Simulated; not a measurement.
# Sensitivity of the gradients in ZrO2 to the input

This input was run with an electronic-structure code:

```yaml
crystal:
  lattice:
    - [5.059, 0.0, 0.0]
    - [0.0, 5.2097, 0.0]
    - [-0.7450854049, 0.0, 5.122394892]
  atoms:
    - { symbol: Zr, position: [0.2753, 0.0365, 0.2101] }
    - { symbol: Zr, position: [0.7247, 0.5365, 0.2899] }
    - { symbol: Zr, position: [0.7247, 0.9635, 0.7899] }
    - { symbol: Zr, position: [0.2753, 0.4635, 0.7101] }
    - { symbol: O, position: [0.0827, 0.3585, 0.3176] }
    - { symbol: O, position: [0.9173, 0.8585, 0.1824] }
    - { symbol: O, position: [0.9173, 0.6415, 0.6824] }
    - { symbol: O, position: [0.0827, 0.1415, 0.8176] }
    - { symbol: O, position: [0.4436, 0.7595, 0.4903] }
    - { symbol: O, position: [0.5564, 0.2595, 0.0097] }
    - { symbol: O, position: [0.5564, 0.2405, 0.5097] }
    - { symbol: O, position: [0.4436, 0.7405, 0.9903] }
kpoints:
  mp_grid: { grid: [4, 4, 4] }
scf:
  occupations: { method: fermi_dirac, width: 0.02 }
  initial_density: { chi_scale: 0.3 }
hamiltonian:
  xc: pbe
  pseudopotentials: { kind: paw, frozen_core: stored }
  hubbard: { sites: [{ species: Zr, l: d, u_eff: 1.0 }], double_counting: fll }
output:
  forces: true
  stress: true
  populations: true
  efg: { quadrupole_moments_barn: { Zr: -0.176, O: -0.02558 } }
  write_density: true
  write_potential: true
  elf: true
  volumetric_format: npy
basis:
  ecutwfc: "600 eV"
```

```sh
dft run input.yaml --threads 1 --pin off --max-ram 3072MiB --backend cpu --events-out ev --progress --plain --runs-dir out
```

It converged. Of its output the block on the nuclei alone is shown, without the SCF iterations, energies, forces and stress (one atom of each set):

```
--- PAW observables at the nuclei: V_zz in 10²¹ V/m², potentials from the cell's mean, atoms counted from 1 ---
  atom   1  Zr V_zz =    +7.494940   η = 0.4291   by run symmetry: allowed   C_q = -31.8959 MHz
            electrostatic potential = -5926.272107 V   contact ρ = none
  atom   5  O  V_zz =    +1.642386   η = 0.9081   by run symmetry: allowed   C_q = -1.0159 MHz
            electrostatic potential = -628.773443 V   contact ρ = none
  atom   9  O  V_zz =    -1.305673   η = 0.4636   by run symmetry: allowed   C_q = +0.8076 MHz
            electrostatic potential = -628.331843 V   contact ρ = none
```

Q: Can these gradients be trusted, and how do they compare with a run on standard settings?

A: As results of these settings, within the limits told below. Against the standard input the change is `scf.initial_density.chi_scale`: not typed → 0.3; `hamiltonian.hubbard`: not typed → {sites: [{species: Zr, l: d, u_eff: 1.0}], double_counting: fll}; `basis.ecutwfc`: not typed → 600 eV. A site carries the number of its first atom; V_zz in 10²¹ V/m².

| site | V_zz standard | η standard | V_zz here | η here |
| --- | --- | --- | --- | --- |
| Zr | 7.47 | 0.43 | 7.49 | 0.43 |
| O5 | 1.66 | 0.73 | 1.64 | 0.91 |
| O9 | -1.32 | 0.51 | -1.31 | 0.46 |

No V_zz moves by more than 0.02. In per cent, |V_zz| changes by 0 on Zr, -1 on O (all sites that start above 0.5). Where |V_zz| stays above 0.1, η moves most on O5, from 0.73 to 0.91. SCF iterations: 7 and 11.

On the reference run: At this cell the PBE pressure is 11 GPa, so with PBE the cell would grow if it were relaxed. The entry's cell may itself be off. The largest force is 0.3 eV/Å, so the atoms aren't at the calculated equilibrium and relaxing them would move these values. Without spin–orbit coupling (the program notes it for Zr) the gradients can shift by some per cent, and by up to a factor of two, as the program warns.

Of two timed runs behind this (inputs of 12 atoms), the shorter needed 14 s of wall time and the longer 35 s, on one thread of Intel Xeon Platinum 8488C (Sapphire Rapids). The hosts were shared with other jobs. The program was a development build.
